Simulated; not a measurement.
Al3Pd2 under changes of volume

One of the cells (15.895 Å³/atom); the others are scaled copies at fixed shape and fractional positions:

```
Pd Al
1.0
     4.21215    0.00000    0.00000
    -2.10608    3.64783    0.00000
     0.00000    0.00000    5.17238
Pd Al
2 3
Direct
  0.66667 0.33333 0.84313
  0.33333 0.66667 0.15687
  0.66667 0.33333 0.35507
  0.33333 0.66667 0.64493
  0.00000 0.00000 0.00000
```

The cell comes from a database or a generator and needn't be the stable form of this composition.

```yaml
Program: an electronic-structure code
Functional: PBE
Potentials_or_basis: built-in PAW
Cutoff: "420 eV (not typed: the program's choice for these potentials)"
k_mesh: 7 × 7 × 5
Occupations: fermi-dirac, width 0.05 eV
Spin: no spin polarisation
```

```tsv
volume (Å³/atom)	energy over the lowest point (meV/atom)	pressure (GPa)	largest force (eV/Å)
14.941	?	?	?
15.259	27.44	9.4	0.130
15.577	12.18	6.0	0.106
15.895	3.24	3.0	0.086
16.213	0.00	0.3	0.069
16.531	1.84	-2.1	0.054
16.849	8.23	-4.3	0.042
```

Problem. What does the run at 14.941 Å³/atom give?

Solution. Energy over the lowest point 49.78 meV/atom; pressure 13.2 GPa; largest force 0.156 eV/Å.

Worked out: A Birch-Murnaghan fit of order 3 (a polynomial in V^(-2/3)) to the other rows has its minimum at 16.25 Å³/atom with B0 = V·E''(V) = 129 GPa and B' = 4.6 at fixed shape and positions, which overstates the stiffness. It gives 49.80 meV/atom at 14.941 Å³/atom, against the run's 49.78, and -dE/dV = 13.2 GPa, against 13.2.

Energies are extrapolated to zero smearing.

Time and hardware: 7 timed runs behind this (PBE single point; inputs of 5 atoms) took 1.6 to 2.1 s of wall time each (median 1.6 s), on 2 threads of Arm Neoverse V2. Launch command: `dft run input.yaml --threads 2 --pin off --max-ram 5120MiB --backend cpu --events-out ev --progress --plain --runs-dir out`. The hosts were shared, so the times are rough. The program was a development build.
